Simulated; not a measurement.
This Ti2AlN structure is the end of a relaxation. It was relaxed at this level from a Materials Project cell.

Level of theory: DFT PBE, scalar-relativistic, plane waves, PAW. Cutoff 420 eV, Γ-centred mesh, Gaussian smearing, no spin polarisation.

```yaml
crystal:
  lattice:
    - [2.99348, 0.00000, 0.00000]
    - [-1.49674, 2.59243, 0.00000]
    - [0.00000, 0.00000, 13.64619]
  atoms:
    - { symbol: Ti, position: [0.33333, 0.66667, 0.08517] }
    - { symbol: Ti, position: [0.66667, 0.33333, 0.58517] }
    - { symbol: Ti, position: [0.66667, 0.33333, 0.91483] }
    - { symbol: Ti, position: [0.33333, 0.66667, 0.41483] }
    - { symbol: Al, position: [0.33333, 0.66667, 0.75000] }
    - { symbol: Al, position: [0.66667, 0.33333, 0.25000] }
    - { symbol: N, position: [0.00000, 0.00000, 0.00000] }
    - { symbol: N, position: [0.00000, 0.00000, 0.50000] }
```

Energies over the elements count from the elements' standard structures at the same level (N₂ as a molecule), with no fitted energy shifts.

Task: What space group does it have?

Result: P6_3/mmc (No. 194), the MAX phase (211) type. Conventional cell: a = 2.993 Å, c = 13.646 Å. Ti is surrounded by 3 N at 2.08 Å, 3 Al at 2.84 Å and 9 Ti at 2.90–2.99 Å; around Al lie 6 Ti at 2.84 Å and 6 Al at 2.99 Å; around N lie 6 Ti at 2.08 Å.

Task: What is its formation energy per atom?

Result: −1.17 eV/atom. A negative formation energy is needed for stability but isn't enough: competing phases decide.

Task: Is it a metal?

Result: Yes, bands cross the Fermi level on the 12×12×4 mesh.

The last run used a 12×12×4 mesh (in the run's order of axes) for its 8-atom cell and Gaussian smearing of 0.10 eV. A structure relaxed within its symmetry needn't be a true minimum.

Wall times with 8 atoms in the input, where recorded: PBE single point, 16 s; PBE cell relaxation, 80 s. They ran on one thread of Arm Neoverse V1. Launch command: `dft run input.yaml --threads 1 --pin off --max-ram 2560MiB --backend cpu --events-out ev --progress --plain --runs-dir out`. This isn't a like-for-like benchmark. The hosts were shared, so the times are rough. The program was a development build.
